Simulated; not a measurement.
**TiPd: the effect of target pressure**

TiPd:

```
Pd Ti
1.0
     3.18000    0.00000    0.00000
     0.00000    3.18000    0.00000
     0.00000    0.00000    3.18000
Pd Ti
1 1
Direct
  0.00000 0.00000 0.00000
  0.50000 0.50000 0.50000
```

Alike in all runs:

```yaml
Program: an electronic-structure code
Task: relaxation of cell and atoms
Functional: PBEsol
Potentials_or_basis: built-in PAW
Cutoff: "420 eV (not typed: the program's choice for these potentials)"
k_mesh: 8 × 8 × 8
Occupations: fermi-dirac, width 0.05 eV
Spin: no spin polarisation
```

Each run relaxes the cell or the atoms first.

```tsv
target pressure	relaxed volume (Å³/atom)
0 GPa	15.38
2 GPa	15.20
5 GPa	?
10 GPa	14.59
20 GPa	13.98
30 GPa	13.48
```

What does the run with target pressure 5 GPa give?

Relaxed volume 14.96 Å³/atom.

Worked out: In Murnaghan's law V^(-B') rises as a straight line in P. The other rows fit best with B' = 4.3, V0 = 15.38 Å³/atom and B0 = 169 GPa, which gives 14.96 Å³/atom at 5 GPa, against the run's 14.96.

Caveats: the plane-wave basis is chosen anew once the cell has moved, so the energies of steps on either side of that aren't comparable; the PAW data sets come from PBE, with cores solved anew for the run's functional, which leaves a small shift of forces and pressure; the volume moved by over 15 % (some runs).

Time and hardware: 6 timed runs behind this (PBEsol cell relaxation; inputs of 2 atoms) needed 3.3 to 5.1 s of wall time each (median 4 s), on 2 threads of Arm Neoverse V2. Launch command: `dft run input.yaml --threads 2 --pin off --max-ram 5632MiB --backend cpu --events-out ev --progress --plain --runs-dir out`. The hosts were shared, so the times are rough. The program was a development build.
